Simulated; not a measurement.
This run on SnS needs a look.

Contents of input.yaml:

```yaml
crystal:
  lattice:
    - [0.0, 3.265142, 3.265142]
    - [3.265142, 0.0, 3.265142]
    - [3.265142, 3.265142, 0.0]
  atoms:
    - { symbol: Sn, position: [0.0, 0.0, 0.0] }
    - { symbol: S, position: [0.25, 0.25, 0.25] }
hamiltonian:
  xc: pbe
  pseudopotentials: { kind: nc }
kpoints:
  mp_grid: { grid: [7, 7, 7] }
  band_path:
    path:
      - [[0.0, 0.0, 0.0], [0.5, 0.0, 0.5], [0.5, 0.25, 0.75], [0.375, 0.375, 0.75], [0.0, 0.0, 0.0], [0.5, 0.5, 0.5], [0.625, 0.25, 0.625], [0.5, 0.25, 0.75], [0.5, 0.5, 0.5], [0.375, 0.375, 0.75]]
      - [[0.625, 0.25, 0.625], [0.5, 0.0, 0.5]]
    npoints: 14
scf:
  occupations: { method: fermi_dirac, width: 0.05 }
  n_extra_bands: 6
  max_iter: 60
output:
  forces: true
  stress: true
  eigenvalues: true
  fatbands: false
magnetization:
  spin_polarized: true
  spin_orbit: true
```

Potentials or basis: as the typed override names.

The run is started by

```console
$ dft run input.yaml --threads 2 --pin off --max-ram 5632MiB --backend cpu --events-out ev --progress --plain --runs-dir out
```

Output:

```text
Error: 2 input errors — fix all and re-run
  1. inconsistent input (magnetization.spin_orbit, magnetization.noncollinear): true requires noncollinear: true — spin–orbit coupling acts on 2-spinor wavefunctions; set both flags
  2. inconsistent input (magnetization.spin_orbit, hamiltonian.pseudopotentials.kind): true requires a fully-relativistic hamiltonian.pseudopotentials.kind (nc_fr or paw_fr), or kind: all_electron without datasets and paw, which then solves Dirac's equation on LAPW. paw_fr resolves this project's PAW files (source: dft) by j as it reads them
```

Question: What happened, and what is wrong with the input?

Answer: The program refused the input. The input holds a flaw that was put in on purpose: spin-orbit coupling on scalar files (magnetization = spin_polarized True, spin_orbit True; hamiltonian.pseudopotentials = kind nc).

A sound run on the same cell differs in these lines of the main input:
```diff
@@ -11 +11 @@
-  pseudopotentials: { kind: nc }
+  pseudopotentials: { kind: paw }
@@ -22 +21,0 @@
-  max_iter: 60
@@ -27,4 +26 @@
-  fatbands: false
-magnetization:
-  spin_polarized: true
-  spin_orbit: true
+  fatbands: true
```
